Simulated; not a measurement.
# AlAu: the effect of target pressure

Crystal: AlAu.

```
Au Al
1.0
     3.22394    0.00000    0.00000
     0.00000    3.22394    0.00000
     0.00000    0.00000    3.22394
Au Al
1 1
Direct
  0.50000 0.50000 0.50000
  0.00000 0.00000 0.00000
```

The cell comes from a database or a generator and needn't be the stable form of this composition.

Alike in all runs:

```yaml
Program: an electronic-structure code
Task: relaxation of cell and atoms
Functional: PBEsol
Potentials_or_basis: built-in PAW
Cutoff: "420 eV (not typed: the program's choice for these potentials)"
k_mesh: 8 × 8 × 8
Occupations: fermi-dirac, width 0.05 eV
Spin: no spin polarisation
```

Each run relaxes the cell or the atoms first.

| target pressure | relaxed volume (Å³/atom) |
| --- | --- |
| 0 GPa | 16.02 |
| 2 GPa | ? |
| 5 GPa | 15.46 |
| 10 GPa | 15.00 |
| 20 GPa | 14.28 |
| 30 GPa | 13.73 |

Task: What does the run with target pressure 2 GPa give?

Result: Relaxed volume 15.78 Å³/atom.

Worked out: In Murnaghan's law V^(-B') rises as a straight line in P. The other rows fit best with B' = 5.1, V0 = 16.02 Å³/atom and B0 = 128 GPa, which gives 15.78 Å³/atom at 2 GPa, against the run's 15.78.

Caveats: the plane-wave basis is chosen anew once the cell has moved, so the energies of steps on either side of that aren't comparable; the PAW data sets come from PBE, with cores solved anew for the run's functional, which leaves a small shift of forces and pressure; the volume moved by over 15 % (some runs).

Run times: 6 timed runs behind this (PBEsol cell relaxation; inputs of 2 atoms) took 5.6 to 6.9 s of wall time each (median 6.7 s), on 2 threads of Arm Neoverse N1. Launch command: `dft run input.yaml --threads 2 --pin off --max-ram 5632MiB --backend cpu --events-out ev --progress --plain --runs-dir out`. The hosts were shared, and the program was a development build.
